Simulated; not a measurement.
MnPt: the effect of functional

Crystal: MnPt.

```
Pt Mn
1.0
     2.81101    0.00000    0.00000
     0.00000    2.81101    0.00000
     0.00000    0.00000    3.63544
Pt Mn
1 1
Direct
  0.50000 0.50000 0.50000
  0.00000 0.00000 0.00000
```

The cell isn't the ideal one: volume scaled by 0.98.

Alike in all runs:

```yaml
Program: an electronic-structure code
Task: single point
Potentials_or_basis: all-electron LAPW, scalar-relativistic
Cutoff: 270 eV (chosen from the basis error)
Basis_error_allowed: 0.001 eV/atom
k_mesh: 9 × 9 × 7
Occupations: fermi-dirac, width 0.05 eV
Spin: collinear spin, ferromagnetic start
Starting_moments: "[0.0, 4.0] μB"
```

```tsv
functional	pressure (GPa)	moment (μB)
LDA	?	?
PBEsol	-1.0	4.06
r2SCAN	8.8	4.39
```

**Question.** What does the run with functional LDA give?

**Answer.** Pressure -8.5 GPa; moment 3.93 μB.

Time and hardware: 3 timed runs behind this (inputs of 2 atoms) needed 27 to 53 s of wall time each, on 2 threads of Arm Neoverse V1. The hosts were shared, and the program was a development build.
